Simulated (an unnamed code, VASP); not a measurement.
## One calculation of InGaAs2, two programs

```
CELL_PARAMETERS angstrom
2.07125 1.19584 6.75964
-2.07125 1.19584 6.75964
0.00000 -2.39168 6.75964
ATOMIC_POSITIONS crystal
In 0.62486 0.62486 0.62486
As 0.49560 0.49560 0.49560
As 0.00475 0.00475 0.00475
Ga 0.12479 0.12479 0.12479
```

Change from the starting cell: volume scaled by 0.94.

Alike in both runs: task single point; functional PBEsol; k mesh 7 × 7 × 7; occupations fermi-dirac, width 0.05 eV; no spin polarisation.

|  | VASP | unnamed code |
| --- | --- | --- |
| version | VASP 6.6.1 | unnamed code |
| potentials or method | VASP PAW PBE potentials, release 64 (In_d, As, Ga_d) | unnamed-code PAW |
| plane-wave cutoff (eV) | 520 | 420 |
| valence electrons in the cell | 36 | 56 |

|  | VASP | unnamed code | unnamed code less VASP |
| --- | --- | --- | --- |
| gap on the k mesh at the Fermi level (eV) | none | none | - |
| pressure (GPa) | 0.9 | 0.8 | -0.13 |
| largest component of the traceless stress (GPa) | 0.17 | 0.17 | 0.000 |
| rms of the force components (eV/Å) | 0.050 | 0.050 | -0.0006 |

Atom by atom the forces differ by 0.001 eV/Å (rms over components). A gap of «none» marks a metal or a gap that the smearing closes. The two sets of potentials don't hold the same shells in valence.

Caveats: the PAW data sets were made with another functional, which shifts forces and pressure a little (VASP); the PAW data sets come from PBE, with cores solved anew for the run's functional, which leaves a small shift of forces and pressure (unnamed code).

Cost of the runs:

|  | VASP | unnamed code |
| --- | --- | --- |
| wall time | not given | 8 s |
| run on | 1 core | 1 thread |
| processor | Intel Xeon 6975P-C (Granite Rapids) | Intel Xeon at 2.3 GHz |
| launch command | `mpirun -np 1 vasp_std > vasp.out` | `dft run input.yaml --threads 1 --pin off --max-ram 3584MiB --backend cpu --events-out ev --progress --plain --runs-dir out` |

Each time is that of a single run on a host shared with other jobs, which can slow it. A time includes anything else that the run computed. The unnamed code was a development build.
